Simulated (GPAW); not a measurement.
NbRu:

```
CELL_PARAMETERS angstrom
2.32893 -1.63712 0.00000
2.32893 1.63712 0.00000
-0.01449 0.00000 4.23709
ATOMIC_POSITIONS crystal
Ru 0.50000 0.50000 0.50000
Nb 0.00000 0.00000 0.00000
```

The cell comes from a database or a generator and needn't be the stable form of this composition.

- Program: GPAW 26.7.0
- Task: single point
- Functional: PBEsol
- Potentials or basis: PAW data sets generated in the run's folder for this functional
- Cutoff: 600 eV
- Basis: pw
- k mesh: 10 × 10 × 6
- Occupations: fermi-dirac, width 0.05 eV
- Spin: no spin polarisation

On this cell: pressure -10.8 GPa; largest force under 0.003 eV/Å; band gap on the k mesh none (metal or under the smearing width).

The same run follows on a disturbed copy (atoms moved at random, drawn with an rms of 0.05 Å):

```
CELL_PARAMETERS angstrom
2.32893 -1.63712 0.00000
2.32893 1.63712 0.00000
-0.01449 0.00000 4.23709
ATOMIC_POSITIONS crystal
Ru 0.50748 0.51114 0.50781
Nb 0.00556 0.99385 0.01102
```

Question: What does the disturbed cell give?

Answer: The energy (extrapolated to zero smearing) moves by +2.3 meV/atom; pressure -10.7 GPa; largest force 0.186 eV/Å; band gap on the k mesh none (metal or under the smearing width).

Forces in eV/Å, atoms in the order of the input:
```
Ru  -0.125 -0.083  0.110
Nb   0.125  0.083 -0.110
```

Stress tensor (GPa, compression positive):
```
-11.03  -0.02   0.17
 -0.02 -10.35  -0.03
  0.17  -0.03 -10.86
```

Run times: of two timed runs behind this (PBEsol single point; inputs of 2 atoms), the shorter took 1.7 min of wall time and the longer 2.9 min, on one thread of Arm Neoverse V2. The hosts were shared with other jobs, which can slow a run.
